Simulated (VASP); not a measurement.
# TePt (R-3m) in VASP: notebook, part 2 of 7

VASP 6.6.1. The steps go on from the part before.

## Step 7: Equation of state, LDA, 23.33 Å³/atom

File INCAR:

```
PREC = Accurate ; ENCUT = 520
EDIFF = 1E-7 ; ISMEAR = 0
SIGMA = 0.05 ; LREAL = False
LASPH = True ; NELM = 100
ALGO = Normal ; ISIF = 2
LWAVE = False ; LCHARG = False
GGA = CA ; ADDGRID = False
```

File KPOINTS:

```
Automatic mesh
0
Gamma
  8 8 8
```

File POSCAR:

```
TePt
1.0
    2.0011868688      1.1553857774      6.7269885947
   -2.0011868688      1.1553857774      6.7269885947
    0.0000000000     -2.3107715549      6.7269885947
Pt Te
2 2
Direct
    0.1296666667      0.1296666667      0.1296666667
    0.8703333333      0.8703333333      0.8703333333
    0.4020000000      0.4020000000      0.4020000000
    0.5980000000      0.5980000000      0.5980000000
```

Command:

```bash
cat potpaw_LDA.64/Pt/POTCAR potpaw_LDA.64/Te/POTCAR > POTCAR
mpirun -np 1 vasp_std > vasp.out
```

It took 3.4 min on 1 thread of Intel Xeon 6975P-C (Granite Rapids), shared host; peak memory 0.35 GiB.

These settings aren't checked as converged: the numbers below hold their error.

What came out:

| Item | Value |
| --- | --- |
| Free energy | -23.9308 eV |
| Pressure | -6.2 GPa |
| Largest force | 0.412 eV/Å |
| Band gap on the k mesh | none (metal or under the smearing width) |

## Step 8: Equation of state, LDA, 21.97 Å³/atom

Changes to INCAR since step 7:

```diff
@@ -1,2 +1,2 @@
-PREC = Accurate ; ENCUT = 520
+PREC = Accurate ; ENCUT = 650
 EDIFF = 1E-7 ; ISMEAR = 0
```

KPOINTS is that of step 7.

File POSCAR:

```
TePt
1.0
    1.9615489382      1.1325008075      6.5937457119
   -1.9615489382      1.1325008075      6.5937457119
    0.0000000000     -2.2650016150      6.5937457119
Pt Te
2 2
Direct
    0.1296666667      0.1296666667      0.1296666667
    0.8703333333      0.8703333333      0.8703333333
    0.4020000000      0.4020000000      0.4020000000
    0.5980000000      0.5980000000      0.5980000000
```

Command:

```bash
cat potpaw_LDA.64/Pt/POTCAR potpaw_LDA.64/Te/POTCAR > POTCAR
mpirun -np 1 vasp_std > vasp.out
```

Wall time 4.4 min (1 thread of Intel Xeon 6975P-C (Granite Rapids), shared host); peak memory 0.47 GiB.

The run converged, but some of its settings lie outside the range that counts as converged, so its numbers aren't taken as properties of the crystal.

Results:

```
Free energy            : -24.0168 eV
Pressure               : 1.5 GPa
Largest force          : 0.314 eV/Å
Band gap on the k mesh : none (metal or under the smearing width)
```

## Step 9: Equation of state, LDA, 23.33 Å³/atom

INCAR is that of step 8.

KPOINTS is that of step 8.

File POSCAR:

```
TePt
1.0
    2.0011868688      1.1553857774      6.7269885947
   -2.0011868688      1.1553857774      6.7269885947
    0.0000000000     -2.3107715549      6.7269885947
Pt Te
2 2
Direct
    0.1296666667      0.1296666667      0.1296666667
    0.8703333333      0.8703333333      0.8703333333
    0.4020000000      0.4020000000      0.4020000000
    0.5980000000      0.5980000000      0.5980000000
```

Potentials or basis: VASP PAW LDA potentials, release 64 (Pt, Te).

Command:

```bash
cat potpaw_LDA.64/Pt/POTCAR potpaw_LDA.64/Te/POTCAR > POTCAR
mpirun -np 1 vasp_std > vasp.out
```

It took 3.9 min on 1 thread of Intel Xeon 6975P-C (Granite Rapids), shared host; peak memory 0.44 GiB.

The run converged, but some of its settings lie outside the range that counts as converged, so its numbers aren't taken as properties of the crystal.

What came out:

- Free energy: -23.9311 eV
- Pressure: -6.1 GPa
- Largest force: 0.412 eV/Å
- Band gap on the k mesh: none (metal or under the smearing width)

## Step 10: Equation of state, LDA, 21.97 Å³/atom

Changes to INCAR since step 9:

```diff
@@ -1,2 +1,2 @@
-PREC = Accurate ; ENCUT = 650
+PREC = Accurate ; ENCUT = 520
 EDIFF = 1E-7 ; ISMEAR = 0
```

File KPOINTS:

```
Automatic mesh
0
Gamma
  10 10 10
```

File POSCAR:

```
TePt
1.0
    1.9615489382      1.1325008075      6.5937457119
   -1.9615489382      1.1325008075      6.5937457119
    0.0000000000     -2.2650016150      6.5937457119
Pt Te
2 2
Direct
    0.1296666667      0.1296666667      0.1296666667
    0.8703333333      0.8703333333      0.8703333333
    0.4020000000      0.4020000000      0.4020000000
    0.5980000000      0.5980000000      0.5980000000
```

Command:

```bash
cat potpaw_LDA.64/Pt/POTCAR potpaw_LDA.64/Te/POTCAR > POTCAR
mpirun -np 1 vasp_std > vasp.out
```

It took 6.4 min on 1 thread of Intel Xeon 6975P-C (Granite Rapids), shared host; peak memory 0.44 GiB.

The run converged, but some of its settings lie outside the range that counts as converged, so its numbers aren't taken as properties of the crystal.

Results:

* Free energy: -24.0189 eV
* Pressure: 1.5 GPa
* Largest force: 0.307 eV/Å
* Band gap on the k mesh: none (metal or under the smearing width)

## Step 11: Equation of state, LDA, 23.33 Å³/atom

INCAR is that of step 10.

KPOINTS is that of step 10.

File POSCAR:

```
TePt
1.0
    2.0011868688      1.1553857774      6.7269885947
   -2.0011868688      1.1553857774      6.7269885947
    0.0000000000     -2.3107715549      6.7269885947
Pt Te
2 2
Direct
    0.1296666667      0.1296666667      0.1296666667
    0.8703333333      0.8703333333      0.8703333333
    0.4020000000      0.4020000000      0.4020000000
    0.5980000000      0.5980000000      0.5980000000
```

Command:

```bash
cat potpaw_LDA.64/Pt/POTCAR potpaw_LDA.64/Te/POTCAR > POTCAR
mpirun -np 1 vasp_std > vasp.out
```

Wall time 4.7 min (1 thread of Intel Xeon 6975P-C (Granite Rapids), shared host); peak memory 0.43 GiB.

These settings aren't checked as converged: the numbers below hold their error.

Results:

* Free energy: -23.9349 eV
* Pressure: -6.1 GPa
* Largest force: 0.415 eV/Å
* Band gap on the k mesh: none (metal or under the smearing width)

## Step 12: Equation of state, LDA, 21.97 Å³/atom

Changes to INCAR since step 11:

```diff
@@ -1,2 +1,2 @@
-PREC = Accurate ; ENCUT = 520
+PREC = Accurate ; ENCUT = 900
 EDIFF = 1E-7 ; ISMEAR = 0
```

File KPOINTS:

```
Automatic mesh
0
Gamma
  8 8 8
```

File POSCAR:

```
TePt
1.0
    1.9615489382      1.1325008075      6.5937457119
   -1.9615489382      1.1325008075      6.5937457119
    0.0000000000     -2.2650016150      6.5937457119
Pt Te
2 2
Direct
    0.1296666667      0.1296666667      0.1296666667
    0.8703333333      0.8703333333      0.8703333333
    0.4020000000      0.4020000000      0.4020000000
    0.5980000000      0.5980000000      0.5980000000
```

Potentials or basis: VASP PAW LDA potentials, release 64 (Pt, Te).

Command:

```bash
cat potpaw_LDA.64/Pt/POTCAR potpaw_LDA.64/Te/POTCAR > POTCAR
mpirun -np 1 vasp_std > vasp.out
```

Run time: 8.1 min. Hardware: 1 thread of Intel Xeon 6975P-C (Granite Rapids), shared host; peak memory 0.67 GiB.

These settings aren't checked as converged: the numbers below hold their error.

What came out:

| Quantity | Value |
| --- | --- |
| Free energy | -24.0162 eV |
| Pressure | 1.5 GPa |
| Largest force | 0.314 eV/Å |
| Band gap on the k mesh | none (metal or under the smearing width) |

## Step 13: Equation of state, LDA, 23.33 Å³/atom

INCAR is that of step 12.

KPOINTS is that of step 12.

File POSCAR:

```
TePt
1.0
    2.0011868688      1.1553857774      6.7269885947
   -2.0011868688      1.1553857774      6.7269885947
    0.0000000000     -2.3107715549      6.7269885947
Pt Te
2 2
Direct
    0.1296666667      0.1296666667      0.1296666667
    0.8703333333      0.8703333333      0.8703333333
    0.4020000000      0.4020000000      0.4020000000
    0.5980000000      0.5980000000      0.5980000000
```

Command:

```bash
cat potpaw_LDA.64/Pt/POTCAR potpaw_LDA.64/Te/POTCAR > POTCAR
mpirun -np 1 vasp_std > vasp.out
```

It took 8.2 min on 1 thread of Intel Xeon 6975P-C (Granite Rapids), shared host; peak memory 0.66 GiB.

The run converged, but some of its settings lie outside the range that counts as converged, so its numbers aren't taken as properties of the crystal.

Results:

```yaml
Free_energy: -23.9304 eV
Pressure: -6.1 GPa
Largest_force: 0.413 eV/Å
Band_gap_on_the_k_mesh: none (metal or under the smearing width)
```

## Step 14: Equation of state, LDA, 21.97 Å³/atom

Changes to INCAR since step 13:

```diff
@@ -1,2 +1,2 @@
-PREC = Accurate ; ENCUT = 900
+PREC = Accurate ; ENCUT = 650
 EDIFF = 1E-7 ; ISMEAR = 0
```

File KPOINTS:

```
Automatic mesh
0
Gamma
  10 10 10
```

File POSCAR:

```
TePt
1.0
    1.9615489382      1.1325008075      6.5937457119
   -1.9615489382      1.1325008075      6.5937457119
    0.0000000000     -2.2650016150      6.5937457119
Pt Te
2 2
Direct
    0.1296666667      0.1296666667      0.1296666667
    0.8703333333      0.8703333333      0.8703333333
    0.4020000000      0.4020000000      0.4020000000
    0.5980000000      0.5980000000      0.5980000000
```

Command:

```bash
cat potpaw_LDA.64/Pt/POTCAR potpaw_LDA.64/Te/POTCAR > POTCAR
mpirun -np 1 vasp_std > vasp.out
```

Run time: 6.9 min. Hardware: 1 thread of Intel Xeon 6975P-C (Granite Rapids), shared host; peak memory 0.56 GiB.

The run converged, but some of its settings lie outside the range that counts as converged, so its numbers aren't taken as properties of the crystal.

What came out:

| Property | Result |
| --- | --- |
| Free energy | -24.0193 eV |
| Pressure | 1.6 GPa |
| Largest force | 0.306 eV/Å |
| Band gap on the k mesh | none (metal or under the smearing width) |

## Step 15: Equation of state, LDA, 23.33 Å³/atom

INCAR is that of step 14.

KPOINTS is that of step 14.

File POSCAR:

```
TePt
1.0
    2.0011868688      1.1553857774      6.7269885947
   -2.0011868688      1.1553857774      6.7269885947
    0.0000000000     -2.3107715549      6.7269885947
Pt Te
2 2
Direct
    0.1296666667      0.1296666667      0.1296666667
    0.8703333333      0.8703333333      0.8703333333
    0.4020000000      0.4020000000      0.4020000000
    0.5980000000      0.5980000000      0.5980000000
```

Potentials or basis: VASP PAW LDA potentials, release 64 (Pt, Te).

Command:

```bash
cat potpaw_LDA.64/Pt/POTCAR potpaw_LDA.64/Te/POTCAR > POTCAR
mpirun -np 1 vasp_std > vasp.out
```

Wall time 6.2 min (1 thread of Intel Xeon 6975P-C (Granite Rapids), shared host); peak memory 0.54 GiB.

These settings aren't checked as converged: the numbers below hold their error.

Results:

- Free energy: -23.9352 eV
- Pressure: -6.1 GPa
- Largest force: 0.415 eV/Å
- Band gap on the k mesh: none (metal or under the smearing width)

## Step 16: Equation of state, LDA, 21.97 Å³/atom

Changes to INCAR since step 15:

```diff
@@ -1,2 +1,2 @@
-PREC = Accurate ; ENCUT = 650
+PREC = Accurate ; ENCUT = 220
 EDIFF = 1E-7 ; ISMEAR = 0
```

File KPOINTS:

```
Automatic mesh
0
Gamma
  3 3 3
```

File POSCAR:

```
TePt
1.0
    1.9615489382      1.1325008075      6.5937457119
   -1.9615489382      1.1325008075      6.5937457119
    0.0000000000     -2.2650016150      6.5937457119
Pt Te
2 2
Direct
    0.1296666667      0.1296666667      0.1296666667
    0.8703333333      0.8703333333      0.8703333333
    0.4020000000      0.4020000000      0.4020000000
    0.5980000000      0.5980000000      0.5980000000
```

Command:

```bash
cat potpaw_LDA.64/Pt/POTCAR potpaw_LDA.64/Te/POTCAR > POTCAR
mpirun -np 1 vasp_std > vasp.out
```

Wall time 5.2 s (1 thread of Intel Xeon 6975P-C (Granite Rapids), shared host); peak memory 0.16 GiB.

The run converged, but a check on its numbers failed (symmetry, net force, bounds or a known fault of this set-up), so they aren't taken as properties of the crystal.

Caveat: the k mesh is coarse (spacing up to 0.63 Å⁻¹), so the values aren't converged; the cutoff lies under the usual one of these potentials, so the numbers hold a large basis-set error.

## Step 17: Equation of state, LDA, 23.33 Å³/atom

INCAR is that of step 16.

KPOINTS is that of step 16.

File POSCAR:

```
TePt
1.0
    2.0011868688      1.1553857774      6.7269885947
   -2.0011868688      1.1553857774      6.7269885947
    0.0000000000     -2.3107715549      6.7269885947
Pt Te
2 2
Direct
    0.1296666667      0.1296666667      0.1296666667
    0.8703333333      0.8703333333      0.8703333333
    0.4020000000      0.4020000000      0.4020000000
    0.5980000000      0.5980000000      0.5980000000
```

Command:

```bash
cat potpaw_LDA.64/Pt/POTCAR potpaw_LDA.64/Te/POTCAR > POTCAR
mpirun -np 1 vasp_std > vasp.out
```

It took 4.9 s on 1 thread of Intel Xeon 6975P-C (Granite Rapids), shared host; peak memory 0.16 GiB.

The run converged, but a check on its numbers failed (symmetry, net force, bounds or a known fault of this set-up), so they aren't taken as properties of the crystal.

Caveat: the k mesh is coarse (spacing up to 0.61 Å⁻¹), so the values aren't converged; the cutoff lies under the usual one of these potentials, so the numbers hold a large basis-set error.

## Step 18: Equation of state, LDA, 21.97 Å³/atom

Changes to INCAR since step 17:

```diff
@@ -1,2 +1,2 @@
-PREC = Accurate ; ENCUT = 220
+PREC = Accurate ; ENCUT = 280
 EDIFF = 1E-7 ; ISMEAR = 0
```

KPOINTS is that of step 17.

File POSCAR:

```
TePt
1.0
    1.9615489382      1.1325008075      6.5937457119
   -1.9615489382      1.1325008075      6.5937457119
    0.0000000000     -2.2650016150      6.5937457119
Pt Te
2 2
Direct
    0.1296666667      0.1296666667      0.1296666667
    0.8703333333      0.8703333333      0.8703333333
    0.4020000000      0.4020000000      0.4020000000
    0.5980000000      0.5980000000      0.5980000000
```

Potentials or basis: VASP PAW LDA potentials, release 64 (Pt, Te).

Command:

```bash
cat potpaw_LDA.64/Pt/POTCAR potpaw_LDA.64/Te/POTCAR > POTCAR
mpirun -np 1 vasp_std > vasp.out
```

Run time: 6.9 s. Hardware: 1 thread of Intel Xeon 6975P-C (Granite Rapids), shared host; peak memory 0.18 GiB.

These settings aren't checked as converged: the numbers below hold their error.

What came out:

- Free energy: -24.0002 eV
- Pressure: 1.5 GPa
- Largest force: 0.251 eV/Å
- Band gap on the k mesh: none (metal or under the smearing width)

Caveat: the k mesh is coarse (spacing up to 0.63 Å⁻¹), so the values aren't converged; the cutoff is under 1.25 times the usual one of these potentials, so pressure, stress and relaxed cells hold a basis-set (Pulay) error.

## Step 19: Equation of state, LDA, 23.33 Å³/atom

INCAR is that of step 18.

KPOINTS is that of step 18.

File POSCAR:

```
TePt
1.0
    2.0011868688      1.1553857774      6.7269885947
   -2.0011868688      1.1553857774      6.7269885947
    0.0000000000     -2.3107715549      6.7269885947
Pt Te
2 2
Direct
    0.1296666667      0.1296666667      0.1296666667
    0.8703333333      0.8703333333      0.8703333333
    0.4020000000      0.4020000000      0.4020000000
    0.5980000000      0.5980000000      0.5980000000
```

Command:

```bash
cat potpaw_LDA.64/Pt/POTCAR potpaw_LDA.64/Te/POTCAR > POTCAR
mpirun -np 1 vasp_std > vasp.out
```

Run time: 7.1 s. Hardware: 1 thread of Intel Xeon 6975P-C (Granite Rapids), shared host; peak memory 0.18 GiB.

These settings aren't checked as converged: the numbers below hold their error.

What came out:

| Item | Value |
| --- | --- |
| Free energy | -23.9170 eV |
| Pressure | -6.2 GPa |
| Largest force | 0.457 eV/Å |
| Band gap on the k mesh | none (metal or under the smearing width) |

Caveat: the k mesh is coarse (spacing up to 0.61 Å⁻¹), so the values aren't converged; the cutoff is under 1.25 times the usual one of these potentials, so pressure, stress and relaxed cells hold a basis-set (Pulay) error.

## Step 20: Equation of state, LDA, 21.97 Å³/atom

Changes to INCAR since step 19:

```diff
@@ -1,2 +1,2 @@
-PREC = Accurate ; ENCUT = 280
+PREC = Accurate ; ENCUT = 340
 EDIFF = 1E-7 ; ISMEAR = 0
```

KPOINTS is that of step 19.

File POSCAR:

```
TePt
1.0
    1.9615489382      1.1325008075      6.5937457119
   -1.9615489382      1.1325008075      6.5937457119
    0.0000000000     -2.2650016150      6.5937457119
Pt Te
2 2
Direct
    0.1296666667      0.1296666667      0.1296666667
    0.8703333333      0.8703333333      0.8703333333
    0.4020000000      0.4020000000      0.4020000000
    0.5980000000      0.5980000000      0.5980000000
```

Command:

```bash
cat potpaw_LDA.64/Pt/POTCAR potpaw_LDA.64/Te/POTCAR > POTCAR
mpirun -np 1 vasp_std > vasp.out
```

It took 10 s on 1 thread of Intel Xeon 6975P-C (Granite Rapids), shared host; peak memory 0.19 GiB.

The run converged, but some of its settings lie outside the range that counts as converged, so its numbers aren't taken as properties of the crystal.

What came out:

```yaml
Free_energy: -23.9851 eV
Pressure: 1.3 GPa
Largest_force: 0.251 eV/Å
Band_gap_on_the_k_mesh: none (metal or under the smearing width)
```

Caveat: the k mesh is coarse (spacing up to 0.63 Å⁻¹), so the values aren't converged.

## Step 21: Equation of state, LDA, 23.33 Å³/atom

INCAR is that of step 20.

KPOINTS is that of step 20.

File POSCAR:

```
TePt
1.0
    2.0011868688      1.1553857774      6.7269885947
   -2.0011868688      1.1553857774      6.7269885947
    0.0000000000     -2.3107715549      6.7269885947
Pt Te
2 2
Direct
    0.1296666667      0.1296666667      0.1296666667
    0.8703333333      0.8703333333      0.8703333333
    0.4020000000      0.4020000000      0.4020000000
    0.5980000000      0.5980000000      0.5980000000
```

Potentials or basis: VASP PAW LDA potentials, release 64 (Pt, Te).

Command:

```bash
cat potpaw_LDA.64/Pt/POTCAR potpaw_LDA.64/Te/POTCAR > POTCAR
mpirun -np 1 vasp_std > vasp.out
```

It took 11 s on 1 thread of Intel Xeon 6975P-C (Granite Rapids), shared host; peak memory 0.23 GiB.

The run converged, but some of its settings lie outside the range that counts as converged, so its numbers aren't taken as properties of the crystal.

Results:

* Free energy: -23.9014 eV
* Pressure: -6.4 GPa
* Largest force: 0.458 eV/Å
* Band gap on the k mesh: none (metal or under the smearing width)

Caveat: the k mesh is coarse (spacing up to 0.61 Å⁻¹), so the values aren't converged.

## Step 22: Equation of state, LDA, 21.97 Å³/atom

Changes to INCAR since step 21:

```diff
@@ -1,2 +1,2 @@
-PREC = Accurate ; ENCUT = 340
+PREC = Accurate ; ENCUT = 460
 EDIFF = 1E-7 ; ISMEAR = 0
```

KPOINTS is that of step 21.

File POSCAR:

```
TePt
1.0
    1.9615489382      1.1325008075      6.5937457119
   -1.9615489382      1.1325008075      6.5937457119
    0.0000000000     -2.2650016150      6.5937457119
Pt Te
2 2
Direct
    0.1296666667      0.1296666667      0.1296666667
    0.8703333333      0.8703333333      0.8703333333
    0.4020000000      0.4020000000      0.4020000000
    0.5980000000      0.5980000000      0.5980000000
```

Command:

```bash
cat potpaw_LDA.64/Pt/POTCAR potpaw_LDA.64/Te/POTCAR > POTCAR
mpirun -np 1 vasp_std > vasp.out
```

Wall time 18 s (1 thread of Intel Xeon 6975P-C (Granite Rapids), shared host); peak memory 0.26 GiB.

These settings aren't checked as converged: the numbers below hold their error.

What came out:

```yaml
Free_energy: -23.9839 eV
Pressure: 1.6 GPa
Largest_force: 0.251 eV/Å
Band_gap_on_the_k_mesh: none (metal or under the smearing width)
```

Caveat: the k mesh is coarse (spacing up to 0.63 Å⁻¹), so the values aren't converged.

## Step 23: Equation of state, LDA, 23.33 Å³/atom

INCAR is that of step 22.

KPOINTS is that of step 22.

File POSCAR:

```
TePt
1.0
    2.0011868688      1.1553857774      6.7269885947
   -2.0011868688      1.1553857774      6.7269885947
    0.0000000000     -2.3107715549      6.7269885947
Pt Te
2 2
Direct
    0.1296666667      0.1296666667      0.1296666667
    0.8703333333      0.8703333333      0.8703333333
    0.4020000000      0.4020000000      0.4020000000
    0.5980000000      0.5980000000      0.5980000000
```

Command:

```bash
cat potpaw_LDA.64/Pt/POTCAR potpaw_LDA.64/Te/POTCAR > POTCAR
mpirun -np 1 vasp_std > vasp.out
```

It took 17 s on 1 thread of Intel Xeon 6975P-C (Granite Rapids), shared host; peak memory 0.25 GiB.

These settings aren't checked as converged: the numbers below hold their error.

Results:

```yaml
Free_energy: -23.9009 eV
Pressure: -6.1 GPa
Largest_force: 0.458 eV/Å
Band_gap_on_the_k_mesh: none (metal or under the smearing width)
```

Caveat: the k mesh is coarse (spacing up to 0.61 Å⁻¹), so the values aren't converged.

## Step 24: Equation of state, LDA, 21.97 Å³/atom

Changes to INCAR since step 23:

```diff
@@ -1,2 +1,2 @@
-PREC = Accurate ; ENCUT = 460
+PREC = Accurate ; ENCUT = 520
 EDIFF = 1E-7 ; ISMEAR = 0
```

KPOINTS is that of step 23.

File POSCAR:

```
TePt
1.0
    1.9615489382      1.1325008075      6.5937457119
   -1.9615489382      1.1325008075      6.5937457119
    0.0000000000     -2.2650016150      6.5937457119
Pt Te
2 2
Direct
    0.1296666667      0.1296666667      0.1296666667
    0.8703333333      0.8703333333      0.8703333333
    0.4020000000      0.4020000000      0.4020000000
    0.5980000000      0.5980000000      0.5980000000
```

Potentials or basis: VASP PAW LDA potentials, release 64 (Pt, Te).

Command:

```bash
cat potpaw_LDA.64/Pt/POTCAR potpaw_LDA.64/Te/POTCAR > POTCAR
mpirun -np 1 vasp_std > vasp.out
```

It took 22 s on 1 thread of Intel Xeon 6975P-C (Granite Rapids), shared host; peak memory 0.29 GiB.

The run converged, but some of its settings lie outside the range that counts as converged, so its numbers aren't taken as properties of the crystal.

Results:

```yaml
Free_energy: -23.9840 eV
Pressure: 1.6 GPa
Largest_force: 0.251 eV/Å
Band_gap_on_the_k_mesh: none (metal or under the smearing width)
```

Caveat: the k mesh is coarse (spacing up to 0.63 Å⁻¹), so the values aren't converged.

(Continued in part 3 of 7.)
